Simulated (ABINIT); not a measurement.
TaP:

```
Ta P
1.0
    -1.66250    1.66250    5.70070
     1.66250   -1.66250    5.70070
     1.66250    1.66250   -5.70070
Ta P
2 2
Direct
  0.74958 0.74958 0.00000
  0.49958 0.99958 0.50000
  0.16642 0.16642 0.00000
  0.91642 0.41642 0.50000
```

The cell is a database's computed one.

Base run:

- Program: ABINIT 10.8.3 (patched build)
- Functional: LDA
- Potentials or basis: JTH PAW LDA v2.0
- Cutoff: 544 eV
- k mesh: 9 × 9 × 9
- Occupations: fermi-dirac, width 0.05 eV
- Spin: no spin polarisation

Its results: band gap on the k mesh none (metal or under the smearing width); pressure -8.2 GPa; largest force 0.003 eV/Å.

Problem. The run is repeated on the same cell with these changes: k mesh from 9 × 9 × 9 to 4 × 4 × 4. What comes out?

Solution. Band gap on the k mesh none (metal or under the smearing width); pressure -7.6 GPa; largest force 0.028 eV/Å.

Caveats: some runs use coarse meshes.

Of two timed runs behind this (LDA single point; inputs of 4 atoms), the shorter took 26 s of wall time and the longer 2.5 min, on one thread of Intel Xeon Platinum 8581C (Emerald Rapids). Launch command: `abinit run.abi > log 2>&1`. The hosts were shared with other jobs, which can slow a run.
